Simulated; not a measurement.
Runs of the program on TePtSe. It takes space group P3m1 (No. 156, trigonal). Conventional cell: a = 3.908 Å, b = 3.908 Å, c = 5.342 Å, α = 90.00°, β = 90.00°, γ = 120.00°. Pt (site symmetry 3m) has 3 Se at 2.59 Å and 3 Te at 2.65 Å as nearest neighbours. Te (site symmetry 3m) is surrounded by 3 Pt at 2.65 Å. Around Se (site symmetry 3m) lie 3 Pt at 2.59 Å. The cell comes from a database or a generator and needn't be the stable form of this composition.

```csv
task,level,spin,U,points for each segment of the path,hubbard projectors,double counting,gap on the mesh (eV),pressure (GPa),largest force (eV/Å)
band structure,PBEsol,off,-,14,-,-,none,-2.4,0.11
projected density of states,PBEsol,off,-,-,-,-,none,-2.4,0.11
projected density of states,PBEsol+U,off,Pt d U = 4 eV,-,ortho-atomic (the default),fll (the default),none,-2.3,0.10
projected density of states,PBEsol+U,off,Pt d U = 2 eV,-,ortho-atomic (the default),fll (the default),none,-2.4,0.10
band structure,PBEsol,"SOC, no magnetisation",-,14,-,-,none,-2.3,0.14
projected density of states,PBEsol+U,off,Pt d U = 6 eV,-,ortho-atomic (the default),fll (the default),none,-2.1,0.11
projected density of states,PBEsol+U,off,Pt d U = 3 eV,-,ortho-atomic (the default),fll (the default),none,-2.3,0.10
projected density of states,PBEsol+U,off,Pt d U = 1 eV,-,ortho-atomic (the default),fll (the default),none,-2.4,0.10
projected density of states,PBEsol+U,off,Pt d U = 5 eV,-,ortho-atomic (the default),fll (the default),none,-2.2,0.10
projected density of states,PBEsol+U,off,Pt d U = 8 eV,-,ortho-atomic (the default),fll (the default),none,(b),(a)
```

Alike in all rows: potentials or basis built-in PAW; cell as given; k mesh 8 × 8 × 5; cutoff (eV) 420; smearing fermi-dirac 0.05 eV.

Fill in the values left out.

(a) 0.16; (b) -1.8.

Caveats: the PAW data sets come from PBE, with cores solved anew for the run's functional, which leaves a small shift of forces and pressure; U without spin polarisation on a metal has little footing (some runs); spin-orbit coupling is left out, which moves the levels of the heavy elements (some runs).

A k mesh can miss the band edges, and rows without SOC leave out spin-orbit coupling on Pt, Se, Te.

A gap of «none» marks a metal or a gap under the smearing width.

Timing: 10 timed runs behind this (inputs of 3 atoms) needed 27 to 97 s of wall time each (median 36 s), on 2 threads of Intel Xeon at 2.5 GHz (Skylake/Cascade Lake). Among them: PBEsol band structure, 27 s; PBEsol band structure with spin-orbit coupling, 97 s. Launch command: `dft run input.yaml --threads 2 --pin off --max-ram 5632MiB --backend cpu --events-out ev --progress --plain --runs-dir out`. This isn't a like-for-like benchmark. The hosts were shared with other jobs. The program was a development build.
